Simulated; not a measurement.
# BiSI: a I atom hops into a vacancy

Aim: the barrier for I18 to jump 4.15 Å into the empty I site beside it, in a 1×1×2 supercell of BiSI with one I atom removed. The band relaxes its own ends first.

Method: DFT PBE, plane waves, PAW, scalar-relativistic, no spin polarisation.

**1. The system as given**

The cell holds 23 atoms (Bi8I7S8): a = 8.561 Å, b = 10.271 Å, c = 8.379 Å, α = 90.00°, β = 90.00°, γ = 90.00°.

The empty site lies at (8.34, 6.96, 1.06) Å, and I18 starts at (8.40, 7.00, 5.21) Å. All atoms were shaken by about 0.02 Å to break the symmetry.

The coordinates stand in the first input below.

**2. The band**

crystal.atoms is the first end and neb.final_atoms the second, which differs in I18 alone.

input.yaml reads:

```yaml
crystal:
  lattice:
    - [8.560929, 0.0, 0.0]
    - [0.0, 10.271091, 0.0]
    - [0.0, 0.0, 8.378782]
  atoms:
    - { symbol: Bi, position: [0.1276139, 0.12346946, 0.1278191] }
    - { symbol: Bi, position: [0.87134538, 0.87259539, 0.37656932] }
    - { symbol: Bi, position: [0.63248358, 0.37334964, 0.12649401] }
    - { symbol: Bi, position: [0.3678172, 0.62541567, 0.37422724] }
    - { symbol: I, position: [0.48123582, 0.81786668, 0.12328075] }
    - { symbol: I, position: [0.52308451, 0.18141939, 0.37029915] }
    - { symbol: I, position: [0.02099713, 0.31796191, 0.37681517] }
    - { symbol: S, position: [0.82584812, 0.03862819, 0.12102571] }
    - { symbol: S, position: [0.17244109, 0.96069787, 0.37223502] }
    - { symbol: S, position: [0.32752209, 0.46124484, 0.12764101] }
    - { symbol: S, position: [0.67376048, 0.54119198, 0.37480177] }
    - { symbol: Bi, position: [0.13300213, 0.12549572, 0.62338876] }
    - { symbol: Bi, position: [0.87357133, 0.87155831, 0.87697794] }
    - { symbol: Bi, position: [0.62636435, 0.36978332, 0.6248618] }
    - { symbol: Bi, position: [0.37185642, 0.62244292, 0.87413071] }
    - { symbol: I, position: [0.47858376, 0.82115925, 0.628458] }
    - { symbol: I, position: [0.52216989, 0.18186649, 0.87361614] }
    - { symbol: I, position: [0.98144089, 0.68127227, 0.62144967] }
    - { symbol: I, position: [0.02152861, 0.31790542, 0.87739209] }
    - { symbol: S, position: [0.8286266, 0.03767518, 0.62351585] }
    - { symbol: S, position: [0.17755697, 0.9594046, 0.8768991] }
    - { symbol: S, position: [0.32244531, 0.45826373, 0.62560518] }
    - { symbol: S, position: [0.67167912, 0.53594489, 0.87438619] }
kpoints:
  mp_grid: { grid: [2, 2, 2] }
magnetization:
  spin_polarized: false
scf:
  occupations: { method: gaussian, width: 0.1 }
hamiltonian:
  pseudopotentials: { kind: paw }
  xc: pbe
basis:
  ecutwfc: 420
neb:
  images: 3
  relax_end_points: true
  climbing: true
  f_tol: 0.05
  max_iterations: 40
  order_check: false
  final_atoms:
    - { symbol: Bi, position: [0.1276139, 0.12346946, 0.1278191] }
    - { symbol: Bi, position: [0.87134538, 0.87259539, 0.37656932] }
    - { symbol: Bi, position: [0.63248358, 0.37334964, 0.12649401] }
    - { symbol: Bi, position: [0.3678172, 0.62541567, 0.37422724] }
    - { symbol: I, position: [0.48123582, 0.81786668, 0.12328075] }
    - { symbol: I, position: [0.52308451, 0.18141939, 0.37029915] }
    - { symbol: I, position: [0.02099713, 0.31796191, 0.37681517] }
    - { symbol: S, position: [0.82584812, 0.03862819, 0.12102571] }
    - { symbol: S, position: [0.17244109, 0.96069787, 0.37223502] }
    - { symbol: S, position: [0.32752209, 0.46124484, 0.12764101] }
    - { symbol: S, position: [0.67376048, 0.54119198, 0.37480177] }
    - { symbol: Bi, position: [0.13300213, 0.12549572, 0.62338876] }
    - { symbol: Bi, position: [0.87357133, 0.87155831, 0.87697794] }
    - { symbol: Bi, position: [0.62636435, 0.36978332, 0.6248618] }
    - { symbol: Bi, position: [0.37185642, 0.62244292, 0.87413071] }
    - { symbol: I, position: [0.47858376, 0.82115925, 0.628458] }
    - { symbol: I, position: [0.52216989, 0.18186649, 0.87361614] }
    - { symbol: I, position: [0.97470922, 0.67755853, 0.12644345] }
    - { symbol: I, position: [0.02152861, 0.31790542, 0.87739209] }
    - { symbol: S, position: [0.8286266, 0.03767518, 0.62351585] }
    - { symbol: S, position: [0.17755697, 0.9594046, 0.8768991] }
    - { symbol: S, position: [0.32244531, 0.45826373, 0.62560518] }
    - { symbol: S, position: [0.67167912, 0.53594489, 0.87438619] }
```

Run with:

```
dft run input.yaml --threads 4 --pin off --max-ram 8192MiB --backend cpu --events-out ev --progress --plain --runs-dir out
```

Log, shortened:

```text
Warning: neb: disabling space-group detection — the band's intermediate images generally break the endpoint symmetry, so no spatial operation reduces the k-mesh or symmetrises the density, except that a semilocal band can use its path's symmetry ahead of convergence; time reversal is [...]
Warning: RAYON_NUM_THREADS=4 ignored (pool sized by the plan → 4); use --threads N
[...]
Pseudopotentials: kind: paw
Pseudopotential: Bi, paw, valence charge 15, recommended cutoff 420 eV (normal), Bi.paw
Pseudopotential: I, paw, valence charge 17, recommended cutoff 420 eV (normal), I.paw
Pseudopotential: S, paw, valence charge 6, recommended cutoff 420 eV (normal), S.paw
Functional definition: PBE
[...]
parallel-image band execution: 3 concurrent image workers
NEB image 0
Crystal: 23 atoms, lattice volume = 736.747 Å³
Basis set: ecut = 420 eV, 14407 PW (Γ), exchange–correlation on 120×144×120 points (8 copies of the dense FFT grid, shifted against one another)
Bands: 173, of which v1, the nominal top of the filled ones, is band 144 counted from 1 (143 counted from 0)
Symmetry: 1 space group operations
k-points: 8
[...]
SCF iter   1: F=—  HF=-158985.529178 eV  |F-HF|=—  |Δ(HF+E_count)|=         —  Δρ=2.44e-3  dr2=1.78e-1  ethr=1.77e-3  ⟨swp⟩=9.0  Hψ=6213  notcnv=0  defer=15
[...]
NSCF: frozen V_eff on 8 k-points
NEB image 4
[...]
NSCF: frozen V_eff on 8 k-points
NEB end point (image 0): max|allowed force component| = 1.069e0 eV/Å (the criterion of neb.relax_end_points is 1.000e-2)
NEB end point (image 4): max|allowed force component| = 1.067e0 eV/Å (the criterion of neb.relax_end_points is 1.000e-2)
NEB image 0, for its relaxation
[...]
NEB image 0, for its relaxation
[...]
NEB image 0, for its relaxation
[...]
NEB image 0, for its relaxation
[...]
SCF iter   4: F=—  HF=-158987.300370 eV  |F-HF|=—  |Δ(HF+E_count)|=   6.50e-4  Δρ=2.22e-4  dr2=8.85e-4  ethr=1.37e-6  ⟨swp⟩=2.0  Hψ=1745  notcnv=0  defer=170
```

**3. The output, continued**

The log, continued, shortened:

```text
SCF iter   5: F=—  HF=-158987.300337 eV  |F-HF|=—  |Δ(HF+E_count)|=   3.33e-5  Δρ=6.97e-5  dr2=6.22e-5  ethr=3.09e-7  ⟨swp⟩=2.0  Hψ=1734  notcnv=0  defer=170
[...]
NEB image 0, for its relaxation
[...]
NEB image 0, for its relaxation
[...]
NEB image 0, for its relaxation
[...]
NEB image 0, for its relaxation
[...]
NEB image 0
[...]
NSCF: frozen V_eff on 8 k-points
NEB end point (image 0): relaxed in 60 SCF iterations, 1.859757 eV lower, largest move of an atom 0.362 Å; not tested for a saddle point
NEB image 4, for its relaxation
[...]
NEB image 4, for its relaxation
[...]
NEB image 4, for its relaxation
[...]
NEB image 4, for its relaxation
[...]
NEB image 4, for its relaxation
[...]
NEB image 4, for its relaxation
[...]
SCF iter   3: F=—  HF=-158987.357972 eV  |F-HF|=—  |Δ(HF+E_count)|=   2.32e-5  Δρ=6.47e-5  dr2=2.54e-5  ethr=4.88e-8  ⟨swp⟩=2.0  Hψ=2276  notcnv=0  defer=176
```

**4. The log goes on**

The log, continued, shortened:

```text
SCF iter   4: F=—  HF=-158987.357940 eV  |F-HF|=—  |Δ(HF+E_count)|=   3.22e-5  Δρ=1.60e-5  dr2=2.78e-6  ethr=8.86e-9  ⟨swp⟩=2.0  Hψ=2164  notcnv=0  defer=176
[...]
NEB image 4, for its relaxation
[...]
NEB image 4
[...]
NSCF: frozen V_eff on 8 k-points
NEB end point (image 4): relaxed in 52 SCF iterations, 1.875218 eV lower, largest move of an atom 0.402 Å; not tested for a saddle point
NEB image 1
[...]
NEB image 2
[...]
NEB image 3
[...]
SCF iter  10: F=-158986.330316 eV  HF=-158986.330316 eV  |F-HF|=1.19e-8  |Δ(HF+E_count)|=   2.27e-7  Δρ=1.42e-6  dr2=4.31e-8  ethr=3.48e-11  ⟨swp⟩=4.5  Hψ=4238  notcnv=0
[...]
NEB iter   1: max|band force component| = 6.194e0 eV/Å  barrier→ = 2.7529 eV  barrier← = 2.7527 eV  Δτ_max = 0.2000 Å  (56 SCF iters)
[...]
    - { symbol: Bi, position: [0.8534874470245545, 0.8821343989999849, 0.8749159201337788] }
    - { symbol: Bi, position: [0.6289132971460984, 0.3708457528851814, 0.6268855501580338] }
    - { symbol: Bi, position: [0.3773257161380298, 0.6236520823409397, 0.8749818597506593] }
    - { symbol: I, position: [0.522148097593471, 0.8325140566538132, 0.6265906058585543] }
    - { symbol: I, position: [0.4774906438808203, 0.16400905098507432, 0.874987438103819] }
    - { symbol: I, position: [1.0188402223888104, 0.6439127027392153, 0.37494507693871415] }
    - { symbol: I, position: [-0.006994768130350678, 0.34137562029902585, 0.8749950346784052] }
    - { symbol: S, position: [0.8438663333974455, 0.05726265796959728, 0.6439904485460791] }
    - { symbol: S, position: [0.15637452377077868, 0.9314649891156308, 0.8749369518018729] }
    - { symbol: S, position: [0.33734204621227176, 0.45552690069958496, 0.6260722277407377] }
    - { symbol: S, position: [0.6678889642323771, 0.5465164473427162, 0.874985136294962] }
```

Wall time 15 min (4 threads of Arm Neoverse V1, shared host); peak memory 4.6 GiB.

**5. Images and barrier**

Images 0 and 4 are the ends. Energies count from image 0; the path length is the program's own measure over all atoms.

| image | path (Å) | energy (eV) | I18 x y z (Å) | band force (eV/Å) |
| --- | --- | --- | --- | --- |
| 0 | 0.000 | 0.0000 | 8.73 6.86 5.24 | - |
| 1 | 1.149 | 0.4668 | 8.76 6.69 4.21 | 0.020 |
| 2* | 2.298 | 0.9505 | 8.72 6.61 3.14 | 0.038 |
| 3 | 3.448 | 0.4658 | 8.76 6.69 2.07 | 0.021 |
| 4 | 4.598 | 0.0002 | 8.73 6.86 1.05 | - |

The star marks the climbing image.

image, energy (eV) and a bar:
```
        0      0.000 
        1      0.467 ###############
        2      0.951 ##############################
        3      0.466 ###############
        4      0.000
```

The top of the band by iteration:

```csv
iteration,highest image above image 0 (eV),largest band force (eV/Å)
1,2.7529,6.194
2,1.1992,1.131
3,1.0410,0.599
4,0.9751,0.229
5,0.9575,0.133
6,0.9505,0.038
```

Positions of all images (Å):

```xyz
23
Lattice="8.561 0.000 0.000 0.000 10.271 0.000 0.000 0.000 8.379" Properties=species:S:1:pos:R:3 pbc="T T T" image=0 dE=0.0000
Bi    1.175    1.279    1.046
Bi    7.447    8.961    2.968
Bi    5.352    3.861    1.046
Bi    3.201    6.433    3.193
I     4.406    8.559    1.046
I     4.177    1.775    3.164
I    -0.101    3.361    3.132
S     7.189    0.565    1.046
S     1.402    9.698    3.064
S     2.860    4.692    1.046
S     5.697    5.654    3.129
Bi    1.067    1.149    5.235
Bi    7.447    8.960    7.503
Bi    5.481    3.876    5.236
Bi    3.201    6.433    7.279
I     4.384    8.545    5.236
I     4.177    1.775    7.308
I     8.734    6.856    5.235
I    -0.101    3.361    7.338
S     7.188    0.245    5.235
S     1.403    9.699    7.407
S     2.969    4.639    5.236
S     5.697    5.654    7.343
23
Lattice="8.561 0.000 0.000 0.000 10.271 0.000 0.000 0.000 8.379" Properties=species:S:1:pos:R:3 pbc="T T T" image=1 dE=0.4668
Bi    1.219    1.281    1.010
Bi    7.336    9.192    2.972
Bi    5.374    3.820    1.066
Bi    3.244    6.422    3.185
I     4.406    8.569    1.040
I     4.184    1.725    3.167
I    -0.086    3.182    3.101
S     7.192    0.696    0.918
S     1.340    9.782    3.050
S     2.877    4.671    1.051
S     5.742    5.522    3.139
Bi    1.135    1.170    5.291
Bi    7.353    9.053    7.504
Bi    5.435    3.815    5.258
Bi    3.234    6.408    7.317
I     4.433    8.530    5.246
I     4.114    1.716    7.324
I     8.760    6.693    4.209
I    -0.064    3.512    7.315
S     7.205    0.390    5.309
S     1.352    9.600    7.368
S     2.943    4.647    5.244
S     5.709    5.623    7.350
23
Lattice="8.561 0.000 0.000 0.000 10.271 0.000 0.000 0.000 8.379" Properties=species:S:1:pos:R:3 pbc="T T T" image=2 dE=0.9505
Bi    1.239    1.230    0.982
Bi    7.274    9.351    3.142
Bi    5.384    3.809    1.031
Bi    3.274    6.428    3.142
I     4.470    8.551    1.034
I     4.175    1.701    3.142
I    -0.110    3.100    3.142
S     7.224    0.588    0.888
S     1.324    9.822    3.142
S     2.888    4.679    1.038
S     5.734    5.444    3.142
Bi    1.239    1.230    5.302
Bi    7.307    9.060    7.331
Bi    5.384    3.809    5.253
Bi    3.230    6.406    7.331
I     4.470    8.551    5.250
I     4.088    1.685    7.331
I     8.722    6.614    3.142
I    -0.060    3.506    7.331
S     7.224    0.588    5.396
S     1.339    9.567    7.331
S     2.888    4.679    5.246
S     5.718    5.613    7.331
23
Lattice="8.561 0.000 0.000 0.000 10.271 0.000 0.000 0.000 8.379" Properties=species:S:1:pos:R:3 pbc="T T T" image=3 dE=0.4658
Bi    1.133    1.168    0.993
Bi    7.336    9.191    3.313
Bi    5.434    3.814    1.026
Bi    3.243    6.421    3.099
I     4.431    8.530    1.037
I     4.183    1.725    3.117
I    -0.087    3.182    3.182
S     7.204    0.387    0.975
S     1.339    9.781    3.234
S     2.942    4.646    1.040
S     5.741    5.522    3.145
Bi    1.218    1.281    5.273
Bi    7.352    9.052    7.157
Bi    5.373    3.820    5.218
Bi    3.233    6.407    7.346
I     4.404    8.568    5.244
I     4.113    1.715    7.339
I     8.759    6.692    2.074
I    -0.065    3.511    7.347
S     7.191    0.696    5.365
S     1.351    9.599    7.293
S     2.875    4.670    5.232
S     5.708    5.622    7.312
23
Lattice="8.561 0.000 0.000 0.000 10.271 0.000 0.000 0.000 8.379" Properties=species:S:1:pos:R:3 pbc="T T T" image=4 dE=0.0002
Bi    1.058    1.155    1.048
Bi    7.449    8.959    3.318
Bi    5.478    3.870    1.048
Bi    3.198    6.426    3.092
I     4.377    8.540    1.048
I     4.178    1.770    3.120
I    -0.105    3.365    3.151
S     7.182    0.241    1.048
S     1.401    9.705    3.217
S     2.965    4.632    1.049
S     5.694    5.649    3.154
Bi    1.173    1.284    5.237
Bi    7.450    8.960    7.157
Bi    5.351    3.856    5.239
Bi    3.197    6.427    7.385
I     4.403    8.552    5.238
I     4.177    1.770    7.354
I     8.733    6.857    1.048
I    -0.106    3.366    7.322
S     7.188    0.566    5.237
S     1.402    9.705    7.256
S     2.859    4.684    5.238
S     5.693    5.650    7.321
```

**6. Results**

| quantity | value |
| --- | --- |
| relaxation of the ends | 1.860 eV lower, moves up to 0.36 Å; 1.875 eV lower, moves up to 0.40 Å |
| barrier forwards | 0.95 eV |
| barrier backwards | 0.95 eV |
| second end relative to first | 0.000 eV |
| highest image | 2 of 0 to 4, climbing |
| band iterations | 6 |

In words: The barrier from the first end is 0.95 eV, 37 times kT at 300 K, which at an assumed attempt frequency of 10^13 s⁻¹ means a rate near 10^-3 s⁻¹. The ends differ by 1 meV at most. The input switches the test of curvatures off, so the top was not shown to be a first-order saddle. The top still moved by 7 meV in the last iteration, which bounds the digits to trust. The cell of 23 atoms is small, so the barrier is not converged with size.
